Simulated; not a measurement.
**Two runs on GdZn**

The cell is COD entry 1522091, as deposited and not checked against the literature; nothing was relaxed. The listed cell was then made from it by scaling, straining or moving an atom.

First run: DFT, PBE, all-electron LAPW, scalar-relativistic.

Command: `dft run input.yaml --threads 1 --pin off --max-ram 3072MiB --backend cpu --events-out ev --progress --plain --runs-dir out` The run took 62 s on 1 thread of Arm Neoverse V1, on a shared host, peak memory 0.56 GiB.

```yaml
crystal:
  lattice:
    - [3.665610723, 0.0, 0.0]
    - [0.0, 3.665610723, 0.0]
    - [0.0, 0.0, 3.665610723]
  atoms:
    - { symbol: Gd, position: [0.0, 0.0, 0.0], spin: 7.0 }
    - { symbol: Zn, position: [0.5, 0.5, 0.5] }
magnetization:
  spin_polarized: true
kpoints:
  mp_grid: { grid: [10, 10, 10] }
scf:
  occupations: { method: fermi_dirac, width: 0.05 }
hamiltonian:
  xc: pbe
  pseudopotentials: { kind: all_electron, lapw: { basis_error: 0.0005 } }
output:
  forces: true
  stress: true
  eigenvalues: true
```

Result: converged; pressure -2.39 GPa; moment 7.51 μB; 14 SCF iterations.

Where the f shell is localised, expect the real compound to differ from this run without U.

No spin–orbit coupling, which matters for the heavy atoms here.

The input is then changed:

```diff
@@ -10,5 +10,5 @@
   spin_polarized: true
 kpoints:
-  mp_grid: { grid: [10, 10, 10] }
+  mp_grid: { grid: [12, 12, 12] }
 scf:
   occupations: { method: fermi_dirac, width: 0.05 }
@@ -20,3 +20,5 @@
   stress: true
   eigenvalues: true
+basis:
+  xc_grid: 3
```

Problem. What does the second run give?

Solution. It converged; energy at zero smearing +0.3 meV/atom from the first run; pressure -2.34 GPa; moment 7.44 μB; 16 SCF iterations.
